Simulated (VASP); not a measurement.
## TiPt: relaxation of cell and atoms with PW91

TiPt:

```xyz
2
Lattice="3.1920 0.0000 0.0000 0.0000 3.1920 0.0000 0.0000 0.0000 3.1920" Properties=species:S:1:pos:R:3 pbc="T T T"
Pt    0.0000    0.0000    0.0000
Ti    1.5960    1.5960    1.5960
```

```
Program                : VASP 6.6.1
Task                   : relaxation of cell and atoms
Functional             : PW91
Potentials or basis    : VASP PAW PBE potentials, release 64 (Pt, Ti_sv)
Cutoff                 : 600 eV
k mesh                 : 8 × 8 × 8
Occupations            : fermi-dirac, width 0.05 eV
Spin                   : no spin polarisation
Further INCAR settings : ALGO = Normal; EDIFF = 1e-07; IBRION = 2; EDIFFG = -0.01; NSW = 60; ISIF = 3
```

```json
{
 "Relaxed volume": "16.14 Å³/atom",
 "Relaxed cell": "a = 3.184 Å, b = 3.184 Å, c = 3.184 Å, α = 90.00°, β = 90.00°, γ = 90.00°",
 "Space group after relaxing (to 0.05 Å)": "Pm-3m (No. 221)",
 "Energy gained by relaxing": "0.5 meV/atom",
 "Ionic steps": "3",
 "Pressure after relaxing": "0.0 GPa",
 "Band gap on the k mesh": "none (metal or under the smearing width)"
}
```

The path:
| step | energy change (eV) | largest force (eV/Å) | pressure (GPa) | volume (Å³) |
| --- | --- | --- | --- | --- |
| 1 | 0.0000 | 0.0000 | -1.34 | 32.52 |
| 2 | 0.0017 | 0.0000 | 2.30 | 31.89 |
| 3 | -0.0010 | 0.0000 | 0.00 | 32.28 |

Final structure:
```
Pt Ti
1.0
     3.18401    0.00000    0.00000
     0.00000    3.18401    0.00000
     0.00000    0.00000    3.18401
Pt Ti
1 1
Direct
  0.00000 0.00000 0.00000
  0.50000 0.50000 0.50000
```

Levels at points of the mesh, in eV from the Fermi level:
| k point | band 8 | band 9 | band 10 | band 11 | band 12 | band 13 | band 14 | band 15 |
| --- | --- | --- | --- | --- | --- | --- | --- | --- |
| (0.00, 0.00, 0.00) | -2.99 | -2.99 | -2.99 | 0.63 | 0.63 | 2.19 | 2.19 | 2.19 |
| (0.50, 0.00, 0.00) | -3.39 | -3.39 | -2.44 | -1.01 | -0.71 | 0.15 | 0.15 | 1.32 |
| (0.50, 0.50, 0.00) | -4.19 | -1.49 | -0.87 | 0.09 | 0.09 | 1.02 | 2.12 | 2.42 |
| (0.50, 0.50, 0.50) | -1.94 | -1.94 | -1.94 | -1.43 | -1.43 | 2.18 | 2.18 | 3.93 |

It took 35 s on 1 thread of Intel(R) Xeon(R) Platinum 8488C (Sapphire Rapids), on a shared host, peak memory 0.18 GiB.

Caveat: the PAW data sets were made with another functional, which shifts forces and pressure a little. Spin-orbit coupling is left out, which matters for the levels of Pt.
